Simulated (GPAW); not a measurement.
Wanted: an ASE script for a GPAW 26.7.0 run.

| Property | Result |
| --- | --- |
| Task | dielectric tensor |
| Functional | PBE |
| Potentials or basis | GPAW PAW data sets (gpaw-data 1.2.1) |
| Cutoff | 550 eV |
| Basis | pw |
| k mesh | 6 × 6 × 6 |
| Occupations | fermi-dirac, width 0.001 eV |
| Spin | no spin polarisation |
| Response ecut | 80 eV |
| Maxiter | 150 |
| Response k mesh | 17 × 17 × 17 |
| Response bands | 28 |
| Kernels | ["RPA"] |
| Coarser k mesh | 17 × 17 × 17 |

MgTe:

```
Te Mg
1.0
     0.00000    3.03069    3.03069
     3.03069    0.00000    3.03069
     3.03069    3.03069    0.00000
Te Mg
1 1
Cartesian
  3.0307 3.0307 3.0307
  0.0000 0.0000 0.0000
```

The cell comes from a database or a generator and needn't be the stable form of this composition.

The input as run:

run.py

```python
import numpy as np
from ase import Atoms
from ase.dft.bandgap import bandgap
from ase.io import write
from gpaw import GPAW, PW
from gpaw.response.df import DielectricFunction

atoms = Atoms(['Te', 'Mg'],
              cell=[[0.0, 3.0306922796, 3.0306922796],
                    [3.0306922796, 0.0, 3.0306922796],
                    [3.0306922796, 3.0306922796, 0.0]],
              scaled_positions=[[0.5, 0.5, 0.5],
                                [0.0, 0.0, 0.0]],
              pbc=True)

calc = GPAW(mode=PW(550),
            xc='PBE',
            kpts={'size': (6, 6, 6), 'gamma': True},
            occupations={'name': 'fermi-dirac', 'width': 0.001},
            nbands=16,
            convergence={'density': 1e-06},
            maxiter=150,
            txt='gpaw.txt')
atoms.calc = calc
energy = atoms.get_potential_energy()
calc.write('gs.gpw')
write('result.traj', atoms)
print(f'Energy: {energy:.6f} eV')
print('Fermi level:', round(calc.get_fermi_level(), 4), 'eV')
print(f'Gap: {bandgap(calc)[0]:.4f} eV, direct: {bandgap(calc, direct=True)[0]:.4f} eV')

for size in [(17, 17, 17)]:
    name = 'x'.join(str(n) for n in size)
    dense = calc.fixed_density(kpts={'size': size, 'gamma': True},
                               nbands=34, convergence={'bands': 28, 'eigenstates': 1e-7},
                               update_fermi_level=True, txt=f'dense-{name}.txt')
    dense.write(f'{name}.gpw', mode='all')
    df = DielectricFunction(f'{name}.gpw', frequencies=np.array([0.0]), hilbert=False, eta=0.001,
                            ecut=80, nbands=28, intraband=False, txt=f'df-{name}.txt')
    for xc in ['RPA']:
        for direction in ['x', 'y', 'z', [0, 1, 1], [1, 0, 1], [1, 1, 0]]:
            e0, e = df.get_macroscopic_dielectric_constant(xc=xc, direction=direction)
            print(f'{name} {xc} {direction}: {e0:.4f} without, {e:.4f} with local fields')
```

Potentials or basis: GPAW PAW data sets (gpaw-data 1.2.1), pw.

Launch:

```console
$ OMP_NUM_THREADS=1 python run.py
```

It gave:

- Band gap on the k mesh: 0.41 eV, indirect (least direct gap 1.85 eV)
- Electronic dielectric tensor (diagonal): 8.11

Caveat: the gap is small at this level, which inflates the dielectric constant; the long-wavelength limit can be off by a per cent or two; spin-orbit coupling is left out, which moves the levels of the heavy elements; an odd mesh through Γ misses points on the zone boundary, where band edges often lie.

It took 3.3 min on 1 thread of Arm Neoverse V1 (shared host), peak memory 0.47 GiB.
